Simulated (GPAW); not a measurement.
# TaMoW (Fmm2) in GPAW: band structure with LDA

Aim: the band structure of TaMoW with LDA.

All numbers are computed with GPAW 26.7.0; they aren't measurements. Logs are shortened: lines on timing, memory, paths and dates and some standing lists are left out, and cuts for length are marked. The log counts tension as positive stress, the text compression.

### 1 The crystal as given

It takes space group Fmm2 (No. 42, orthorhombic). The conventional cell has a = 3.204 Å, b = 4.572 Å, c = 13.494 Å, α = 90.00°, β = 90.00°, γ = 90.00°. W (site symmetry mm2) has 2 Mo at 2.70 Å and 4 W at 2.79 Å and 2 Ta at 2.80 Å as nearest neighbours. Ta (site symmetry mm2) is surrounded by 2 Mo at 2.78 Å and 4 Ta at 2.79 Å and 2 W at 2.80 Å. Mo (site symmetry mm2) has 2 W at 2.70 Å and 2 Ta at 2.78 Å and 4 Mo at 2.79 Å as nearest neighbours.

The cell comes from a database or a generator and needn't be the stable form of this composition.

### 2 Band structure, LDA

run.py reads:

```python
from ase import Atoms
from ase.dft.bandgap import bandgap
from ase.io import write
from ase.units import GPa
from gpaw import GPAW, PW

atoms = Atoms(['W', 'Ta', 'Mo'],
              cell=[[0.0, 2.28605429, 6.74685179],
                    [1.60194805, 0.0, 6.74685179],
                    [1.60194805, 2.28605429, 0.0]],
              scaled_positions=[[0.33609378, 0.33609378, 0.66390622],
                                [0.66630794, 0.66630794, 0.33369206],
                                [0.99759927, 0.99759927, 0.00240073]],
              pbc=True)

calc = GPAW(mode=PW(600),
            xc='LDA',
            kpts={'size': (7, 7, 7), 'gamma': True},
            occupations={'name': 'fermi-dirac', 'width': 0.05},
            nbands=38,
            convergence={'density': 1e-05, 'energy': 1e-05},
            maxiter=150,
            txt='gpaw.txt')
atoms.calc = calc
energy = atoms.get_potential_energy()
forces = atoms.get_forces()
stress = atoms.get_stress()
calc.write('gs.gpw')
write('result.traj', atoms)
print(f'Energy: {energy:.6f} eV')
print('Forces (eV/A):')
print(forces.round(4))
print('Stress (GPa):', (stress / GPa).round(3))
print('Fermi level:', round(calc.get_fermi_level(), 4), 'eV')
print(f'Gap: {bandgap(calc)[0]:.4f} eV, direct: {bandgap(calc, direct=True)[0]:.4f} eV')

path = atoms.cell.bandpath('GYTZGXA1Y,TX1,XAZ,LG', npoints=60, eps=1e-4)
bs_calc = calc.fixed_density(kpts=path, symmetry='off', nbands=53,
                             convergence={'bands': 'CBM+6.0', 'eigenstates': 1e-6}, txt='bands.txt')
bs = bs_calc.band_structure()
bs.write('bs.json')
print(f'Gap on the path: {bandgap(bs_calc)[0]:.4f} eV')
```

Potentials or basis: the program's PAW data sets (release 1.2.1) made for this functional, pw.

On the command line:

```bash
$ OMP_NUM_THREADS=1 python run.py
```

gpaw.txt:

```text
__  _  _
 | _ |_)|_||  |
 |__||  | ||/\| - 26.7.0

Input parameters:
  mode=PW(ecut=600.0),
  convergence={'density': 1e-05, 'energy': 1e-05},
  kpts=MonkhorstPack(size=(7, 7, 7), gamma=True),
  maxiter=150,
  nbands=38,
  occupations=Occupations(name='fermi-dirac', width=0.05),
  xc=XC(name='LDA')

Diagonalizing LCAO Hamiltonian
Converting LCAO to pw mode

       Mo

       Ta

       W

Atoms  # Å, Bohr magnetons
|   | symbol |        x |        y |         z |    initial magnetic moments |
|---|--------|----------|----------|-----------|-----------------------------|
| 0 |      W | 1.601948 | 2.286054 |  4.535150 | ( 0.0000,  0.0000,  0.0000) |
| 1 |     Ta | 1.601948 | 2.286054 |  8.990962 | ( 0.0000,  0.0000,  0.0000) |
| 2 |     Mo | 1.601948 | 2.286054 | 13.461309 | ( 0.0000,  0.0000,  0.0000) |

Unit cell  # Å
| periodic |        x |        y |        z |  lengths |    angles |
|----------|----------|----------|----------|----------|-----------|
|      yes | 0.000000 | 2.286054 | 6.746852 | 7.123626 | 82.381716 |
|      yes | 1.601948 | 0.000000 | 6.746852 | 6.934425 | 74.763218 |
|      yes | 1.601948 | 2.286054 | 0.000000 | 2.791466 | 22.855066 |

Number of symmetries: 4
Symmetry operations  # r_c * U_cc + t_c -> r_c
|   | kind |            matrix            |
|---|------|------------------------------|
| 0 |  σ   |  1, 0, 0,  1, 0,-1,  1,-1, 0 |
| 1 |  E   |  1, 0, 0,  0, 1, 0,  0, 0, 1 |
| 2 |  C2  |  0, 1,-1,  1, 0,-1,  0, 0,-1 |
| 3 |  σ   |  0, 1,-1,  0, 1, 0, -1, 1, 0 |

BZ-sampling:
  Number of BZ points: 343
  Number of IBZ points: 64

  Monkhorst-Pack size: [7, 7, 7]
  Monkhorst-Pack shift: [0, 0, 0]

K-points  # in reciprocal-cell coordinates
|     |                                coordinates |     weight |
|-----|--------------------------------------------|------------|
|   0 | (  0.00000000,   0.00000000,   0.00000000) | 0.00291545 |
|   1 | (  0.00000000,   0.14285714,   0.14285714) | 0.00583090 |
|   2 | (  0.00000000,   0.28571429,   0.28571429) | 0.00583090 |
|   3 | (  0.00000000,   0.42857143,   0.42857143) | 0.00583090 |
|   4 | (  0.14285714,  -0.42857143,  -0.42857143) | 0.01166181 |
|   5 | (  0.14285714,  -0.28571429,  -0.42857143) | 0.01166181 |
|   6 | (  0.14285714,   0.00000000,   0.14285714) | 0.00583090 |
|   7 | (  0.14285714,   0.14285714,   0.00000000) | 0.00583090 |
|   8 | (  0.14285714,   0.14285714,   0.14285714) | 0.02332362 |
|   9 | (  0.14285714,   0.14285714,   0.28571429) | 0.01166181 |
| ... |                                            |            |
|  63 | (  0.42857143,   0.42857143,   0.42857143) | 0.02332362 |

Plane wave coefficients: 1671
Cutoff: 600.0 eV

Spin-components: 1 (collinear spins)
Bands:           38
Projectors:      18
Spin-degeneracy: 2
Datatype:        complex128

Parallelization:
  kpt:    1
  domain: 1
  band:   1

Density:
  Valence electrons: 41.0
  Components: 1
  Grid points: [42 42 42]
  Charge: 0.0  # |e|

Potential:
  Grid points: [42 42 42]

species:
  W:
    name:    Tungsten
    Z:       74.0
    valence: 14
    core:    60
    charge:  0.0  # [|e|]
    compensation charges:
      type: gauss
      rc: 0.40  # [Å]
      lmax: 2
    cutoffs:
      filter: 2.36  # [Å]
      core: 3.02  # [Å]
    projectors
    | kind |    occ | energy [eV] | rcut [Å] |
    |------|--------|-------------|----------|
    |   5s |  2.000 |     -79.053 |    1.344 |
    |   6s |  2.000 |      -5.886 |    1.344 |
    |   5p |  6.000 |     -43.417 |    1.355 |
    |   6p |  0.000 |      -1.469 |    1.355 |
    |   5d |  4.000 |      -4.693 |    1.228 |
    |    d |        |      22.518 |    1.228 |

    Using partial waves for W as LCAO basis

  Ta:
    name:    Tantalum
    Z:       73.0
    valence: 13
    core:    60
    charge:  0.0  # [|e|]
    compensation charges:
      type: gauss
      rc: 0.42  # [Å]
      lmax: 2
    cutoffs:
      filter: 2.36  # [Å]
      core: 3.45  # [Å]
    projectors
    | kind |    occ | energy [eV] | rcut [Å] |
    |------|--------|-------------|----------|
    |   5s |  2.000 |     -72.979 |    1.365 |
    |   6s |  2.000 |      -5.599 |    1.365 |
    |   5p |  6.000 |     -39.590 |    1.349 |
    |   6p |  0.000 |      -1.483 |    1.349 |
    |   5d |  3.000 |      -3.794 |    1.307 |
    |    d |        |      23.417 |    1.307 |

    Using partial waves for Ta as LCAO basis

  Mo:
    name:    Molybdenum
    Z:       42.0
    valence: 14
    core:    28
    charge:  0.0  # [|e|]
    compensation charges:
      type: gauss
      rc: 0.38  # [Å]
      lmax: 2
    cutoffs:
      filter: 2.16  # [Å]
      core: 1.42  # [Å]
    projectors
    | kind |    occ | energy [eV] | rcut [Å] |
    |------|--------|-------------|----------|
    |   4s |  2.000 |     -64.384 |    1.238 |
    |   5s |  1.000 |      -4.319 |    1.238 |
    |   4p |  6.000 |     -38.595 |    1.296 |
    |   5p |  0.000 |      -1.161 |    1.296 |
    |   4d |  5.000 |      -3.933 |    1.296 |
    |    d |        |      23.278 |    1.296 |

    Using partial waves for Mo as LCAO basis

Reference energy: -972458.238833  # eV

eigensolver:
  PPCG
  Converge bands: occupied
  niter=2

density mixing:
  MSR1-Mixer
  Pratt-step length: 0.05
  Maximum mixing coefficient: 0.75
  Old densities: 10
  SVD Regularization: 0.005
  Good broyden scale: 1.0
  Trust region scale: 1.0
  Backstep threshold: 4.0
  History deletion threshold: 6.0
  Fourier metric: weight=20.0, sigma=0.015

occupation numbers:
  Fermi-Dirac:
    width: 0.0500  # eV

poisson solver:
  ecut: 4800.0  # eV

xc functional:
  name: None

convergence criteria:
- Maximum integral of absolute [dens]ity change: 1e-05 electrons / valence electron
- Maximum [total energy] change in last 3 cyles: 1e-05 eV / valence electron
- Maximum integral of absolute [eigenst]ate change: 4e-08 eV^2 / valence electron
maximum number of iterations: 150

SCF iterations
|iter     | |      energy | eigst |  dens |
|---------|-|-------------|-------|-------|
|iter:   1| |  -38.562430 | +0.18 |       |
|iter:   2| |  -37.758689 | -2.05 | -1.12 |
|iter:   3| |  -36.834294 | -1.86 | -1.18 |
|iter:   4| |  -36.528273 | -1.87 | -1.41 |
|iter:   5| |  -36.490529 | -3.13 | -1.83 |
|iter:   6| |  -36.483824 | -3.84 | -2.05 |
|iter:   7| |  -36.484389 | -4.07 | -2.38 |
|iter:   8| |  -36.484243 | -4.99 | -3.03 |
|iter:   9| |  -36.484246c| -7.02 | -3.92 |
|iter:  10| |  -36.484246c| -7.87c| -4.21 |
|iter:  11| |  -36.484246c| -7.84c| -4.70 |
|iter:  12| |  -36.484246c| -8.32c| -5.31c|

Converged in 12 steps
Energy contributions relative to reference atoms: (reference = -972458.238833)

Energy contributions:
  Kinetic:          -5.421315
  Coulomb:          -2.874972
  Zero:             -0.539676
  External:          0.000000
  Xc:              -27.642762
  Entropy:          -0.011042
  Spinorbit:         0.000000
  ----------------------------
  Free energy:     -36.489767
  Extrapolated:    -36.484246

dipole moment: (0.000001, 0.000002, 50.179338)  # |e|*Ang

Fermi level: 12.877
Eigenvalues  # (at kpt = [0.000, 0.000, 0.000])
| band index |      eig [eV] | occ [0-2] |
|------------|---------------|-----------|
|          0 |       -60.744 |     2.000 |
|        ... |               |           |
|         14 |         8.097 |     2.000 |
|         15 |        10.225 |     2.000 |
|         16 |        10.917 |     2.000 |
|         17 |        12.048 |     2.000 |
|         18 |        12.081 |     2.000 |
|         19 |        12.192 |     2.000 |
|         20 |        12.628 |     1.986 |
|         21 |        12.631 |     1.985 |
|         22 |        14.537 |     0.000 |
|         23 |        14.685 |     0.000 |
|         24 |        15.132 |     0.000 |
|         25 |        15.472 |     0.000 |
|         26 |        16.165 |     0.000 |
|         27 |        16.419 |     0.000 |
|         28 |        17.146 |     0.000 |
|         29 |        17.406 |     0.000 |
|        ... |               |           |
|         37 |        34.174 |     0.000 |

No gap
No difference between direct/indirect transitions

Forces  # eV/Ang
|       x |       y |        z |
|---------|---------|----------|
| 0.00000 | 0.00000 |  0.00310 |  # W    0
| 0.00000 | 0.00000 |  0.03252 |  # Ta   1
| 0.00000 | 0.00000 | -0.03563 |  # Mo   2

Stress tensor  # eV/Ang^3
|        x |        y |        z |
|----------|----------|----------|
| 0.074241 | 0.000000 | 0.000000 |
| 0.000000 | 0.075161 | 0.000000 |
| 0.000000 | 0.000000 | 0.064805 |

# Writing to gs.gpw (mode='')
```

bands.txt:

```text
Diagonalizing LCAO Hamiltonian
Converting LCAO to pw mode
convergence criteria:
- Maximum integral of absolute [eigenst]ate change: 1e-06 eV^2 / valence electron
maximum number of iterations: 150

SCF iterations
|iter     | |      energy | eigst |  dens |
|---------|-|-------------|-------|-------|
|iter:   1| |             | +0.66 |       |
[... 65 lines left out ...]
         [0.5       , 0.5       , 0.5       ],
         [0.42857143, 0.42857143, 0.42857143],
         [0.35714286, 0.35714286, 0.35714286],
         [0.28571429, 0.28571429, 0.28571429],
         [0.21428571, 0.21428571, 0.21428571],
         [0.14285714, 0.14285714, 0.14285714],
         [0.07142857, 0.07142857, 0.07142857],
         [0.        , 0.        , 0.        ]])),
  maxiter=150,
  nbands=53,
  occupations=Occupations(name='fermi-dirac', width=0.05),
  symmetry=Symmetry(point_group=False, time_reversal=False),
  xc=XC(name='LDA')
```

Wall time 8.1 min (1 thread of Arm Neoverse V2, shared host); peak memory 0.62 GiB.

What came out:

```yaml
Free_energy: -36.4898 eV
Pressure: -11.4 GPa
Largest_force: 0.036 eV/Å
Band_gap_along_the_path: none (metal or under the smearing width)
```

Forces on the atoms (eV/Å):
```
W    0.000  0.000  0.003
Ta   0.000  0.000  0.033
Mo   0.000  0.000 -0.036
```

Levels at the corners of the path, in eV from the Fermi level:
| point | band 19 | band 20 | band 21 | band 22 | band 23 | band 24 |
| --- | --- | --- | --- | --- | --- | --- |
| Γ | -0.80 | -0.69 | -0.25 | -0.25 | 1.66 | 1.81 |
| Y | 1.32 | 1.64 | 1.69 | 2.28 | 2.40 | 3.05 |
| T | -1.30 | -1.01 | 0.70 | 1.25 | 4.05 | 5.31 |
| Z | -0.61 | -0.49 | -0.14 | 1.17 | 1.20 | 1.63 |
| Γ | -0.80 | -0.69 | -0.25 | -0.25 | 1.66 | 1.81 |
| X | -1.77 | -1.60 | 2.14 | 2.39 | 2.55 | 3.09 |
| A1 | -1.13 | -1.01 | -0.74 | 2.05 | 2.91 | 2.91 |
| Y | 1.32 | 1.64 | 1.69 | 2.28 | 2.40 | 3.05 |
| T | -1.30 | -1.01 | 0.70 | 1.25 | 4.05 | 5.31 |
| X1 | -1.77 | -1.60 | 2.14 | 2.39 | 2.55 | 3.09 |
| X | -1.77 | -1.60 | 2.14 | 2.39 | 2.55 | 3.09 |
| A | -1.13 | -1.01 | -0.74 | 2.05 | 2.91 | 2.91 |
| Z | -0.61 | -0.49 | -0.14 | 1.17 | 1.20 | 1.63 |
| L | -0.84 | -0.53 | 1.48 | 1.58 | 2.14 | 2.52 |
| Γ | -0.80 | -0.69 | -0.25 | -0.25 | 1.66 | 1.81 |

Caveat: spin-orbit coupling is left out, which moves the levels of the heavy elements; the program warned that so skewed a cell can give wrong results.
